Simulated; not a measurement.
# TiAu: the effect of functional

Crystal: TiAu.

```
Au Ti
1.0
     3.31782    0.00000    0.00000
     0.00000    3.31782    0.00000
     0.00000    0.00000    3.31782
Au Ti
1 1
Cartesian
  0.0000 0.0000 0.0000
  1.6589 1.6589 1.6589
```

Measurements of this composition are mostly on another form, of space group No. 51.

The cell isn't the ideal one: volume scaled by 1.06.

Alike in all runs:

- Program: an electronic-structure code
- Task: single point
- Potentials or basis: built-in PAW
- k mesh: 8 × 8 × 8
- Occupations: fermi-dirac, width 0.05 eV
- Spin: no spin polarisation

```csv
functional,cutoff,pressure (GPa)
LDA,420 eV (not typed: the program's choice for these potentials),-15.5
PBEsol,420 eV (not typed: the program's choice for these potentials),?
r2SCAN,500 eV (not typed: the program's choice for these potentials),-9.2
```

Question: What does the run with functional PBEsol give?

Answer: Pressure -11.8 GPa.

Caveats: the PAW data sets come from PBE, with cores solved anew for the run's functional, which leaves a small shift of forces and pressure.

Wall time of the runs with 2 atoms in the input: LDA single point, 0.47 s; PBEsol single point, 0.6 s; r2SCAN single point, 1.1 s. They ran on 2 threads of AMD EPYC 9R45 (Zen 5). The times give a sense of scale, and aren't a controlled comparison. The hosts were shared, so the times are rough. The program was a development build.
